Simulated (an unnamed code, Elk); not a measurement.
**NaCl: levels with and without spin–orbit coupling**

```
Na Cl
1.0
     0.00000    2.83175    2.83175
     2.83175    0.00000    2.83175
     2.83175    2.83175    0.00000
Na Cl
1 1
Direct
  0.00000 0.00000 0.00000
  0.50000 0.50000 0.50000
```

Atoms are numbered in the order listed.

Conventional cell: a = 5.663 Å, b = 5.663 Å, c = 5.663 Å, α = 90.00°, β = 90.00°, γ = 90.00°. Around Na (atom 1) lie 6 Cl at 2.83 Å. Cl (atom 2) is surrounded by 6 Na at 2.83 Å.

Structure: COD 4320809, as refined from experiment and not relaxed. It was measured hot, at 423 K.

All numbers are computed: DFT, PBE, all-electron APW+lo, Dirac cores, scalar-relativistic bands (Elk 11.2.3 with local patches); DFT, PBE, all-electron APW+lo, Dirac cores, scalar-relativistic bands with second-variational spin-orbit coupling (Elk 11.2.3 with local patches).

The runs use a Γ-centred 9×9×9 k mesh, Fermi–Dirac smearing of 0.0136 eV, R·Kmax = 8 on the mean sphere radius, lmax = 10, no spin polarisation; local orbitals for empty d or f shells were added to the species files; the unnamed code's LAPW agrees with Elk's plain run of this crystal within 0.15 eV in the gap (where the two part, Elk's levels and gaps are left out).

Levels between -8 and 5 eV, each run counted from its own valence-band top. Scalar levels are listed once for both spins; with the coupling every spinor state is counted. Levels near the edges of the range can cross them.

Question: At Γ (0.000, 0.000, 0.000) the scalar-relativistic levels are 0.00 (×3). What are they with spin–orbit coupling?

Answer: -0.13 (×2), 0.00 (×4).

Question: At L (0.500, 0.500, 0.500) the scalar-relativistic levels are -1.87, -0.25 (×2). What are they with spin–orbit coupling?

Answer: -1.92 (×2), -0.34 (×2), -0.26 (×2).

Question: Without the coupling the gap is 5.08 eV, direct at Γ. And with it?

Answer: 5.04 eV, direct at Γ.

Wall time of the runs with 2 atoms in the input: unnamed code, 6.7 s on one thread (processor not recorded). The unnamed code was a development build.
